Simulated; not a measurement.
# Na₂Te: a line through an energy map

One table from this session's results is given with a row withheld; the runs are named, their logs left out.

The COD entry's cell or inner coordinates are ideal or old and differ from later refinements, so a difference from it is no clean test against experiment.

Computed with an electronic-structure code (DFT PBEsol, scalar-relativistic, plane waves, PAW, unless a step's input says otherwise).

6 further runs of the same task are left out: 6 set aside as unsound or not needed.

## The starting structure

It takes space group Fm-3m (No. 225, cubic). The conventional cell has a = 7.249 Å, b = 7.249 Å, c = 7.249 Å, α = 90.00°, β = 90.00°, γ = 90.00°. Na (site symmetry -43m) is surrounded by 4 Te at 3.14 Å. Te (site symmetry m-3m) has 8 Na at 3.14 Å as nearest neighbours.

Coordinates:

```xyz
3
Lattice="0.0000 3.6243 3.6243 3.6243 0.0000 3.6243 3.6243 3.6243 0.0000" Properties=species:S:1:pos:R:3 pbc="T T T"
Na    1.8121    1.8121    1.8121
Na    5.4364    5.4364    5.4364
Te    0.0000    0.0000    0.0000
```

It is the result of an earlier relaxation at this level (volume 31.74 Å³/atom; gap on the mesh: 2.02 eV).

## Plan of the line

The energy is mapped over a normal mode and a strain (zone-centre modes of the cell shown) (x along [1 0 0], y along [0 1 0], z along [0 0 1] of the conventional cell).

- amplitude of mode 4 (136 cm⁻¹), largest displacement in the unstrained cell: 11 values from −0.265 to 0.265 Å
- strain +e along z and -e/2 along x and y: 7 values from −7.00 to 7.00 %

Nothing else is relaxed (the pattern is fixed in fractional coordinates). Energies count from the relaxed high-symmetry cell. Points are written as (first, second).

The modes come from a phonon run on the reference cell, made beforehand.

The patterns, per unit of each coordinate (Å):

```tsv
atom	x1	y1	z1
Na1	1.000	0.000	0.000
Na2	1.000	0.000	0.000
Te3	-0.360	0.000	0.000
```

The first run:

Input file input.yaml:

```yaml
crystal:
  lattice:
    - [0.0, 3.7511088289, 3.3705615564]
    - [3.7511088289, 0.0, 3.3705615564]
    - [3.7511088289, 3.7511088289, 0.0]
  atoms:
    - { symbol: Na, position: [0.264623676, 0.235376324, 0.235376324] }
    - { symbol: Na, position: [0.764623676, 0.735376324, 0.735376324] }
    - { symbol: Te, position: [-0.0052695131, 0.0052695131, 0.0052695131] }
basis:
  ecutwfc: 340.0
kpoints:
  mp_grid: { grid: [8, 8, 8] }
hamiltonian:
  xc: pbesol
scf:
  occupations: { method: gaussian, width: 0.05 }
output:
  forces: true
  stress: true
  eigenvalues: true
```

Run with:

```sh
$ dft run input.yaml --threads 1 --pin off --max-ram 2048MiB --backend cpu --events-out ev --progress --plain --runs-dir out
```

Steps of the session up to this table: Point (−0.106 Å, −7.00 %); Point (−0.106 Å, −4.67 %); Grid point (−0.106 Å, −2.33 %); The run at (−0.106 Å, 0.00 %); Point (−0.106 Å, 2.33 %); Point (−0.106 Å, 4.67 %); Grid point (−0.106 Å, 7.00 %).

One table of the session follows, with a row left open; its other results are not shown here.

```
strain +e along z and -e/2 along x and y (%)  energy (meV)  slope (meV per %)  pressure (GPa)  band gap on the k-mesh (eV)  largest force on an atom (eV/Å)
                                       −7.00            73              −13.7           0.138                        1.873                            0.355
                                       −4.67            46               −9.2           0.132                        1.924                            0.349
                                       −2.33            30               −4.8           0.126                        1.973                            0.341
                                        0.00             ?                  ?               ?                            ?                                ?
                                        2.33            28                4.0           0.110                        1.982                            0.322
                                        4.67            43                8.4           0.102                        1.941                            0.311
                                        7.00            67               12.9           0.095                        1.886                            0.299
```

Estimate the missing values for strain +e along z and -e/2 along x and y (%) = 0.00.

Worked estimate for «energy (meV)». A straight line through the neighbours (−2.33, 30) and (2.33, 28) gives 30 + (28 − 30) × (0.00 − −2.33) / (2.33 − −2.33) = 29; a parabola fitted to 4 rows on both sides gives 24.

The run gave: energy (meV): 24; slope (meV per %): −0.4; pressure (GPa): 0.118; band gap on the k-mesh (eV): 2.010; largest force on an atom (eV/Å): 0.333. In «energy (meV)» the line misses by +5 and the parabola by +0.

Energies count from the relaxed high-symmetry cell. Slopes come from the forces (and the stress, where the cell changes), not from differences of energies.

The cutoff or the k-mesh is coarse on purpose, so the map is rough. The settings are coarse, so take the values as rough.

Caveats from the session: Warnings in the runs' records: cutoff below recommended.

Timing: 9 timed runs behind this (inputs of 3 atoms) took 5.2 s to 5.1 min of wall time each (median 8.5 s), on one thread of Intel Xeon Platinum 8375C (Ice Lake). Of these: PBEsol cell relaxation, 8.1 s; PBEsol single point (7 runs), 5.2 to 8.9 s each. The times give a sense of scale, and aren't a controlled comparison. The hosts were shared with other jobs. The program was a development build.
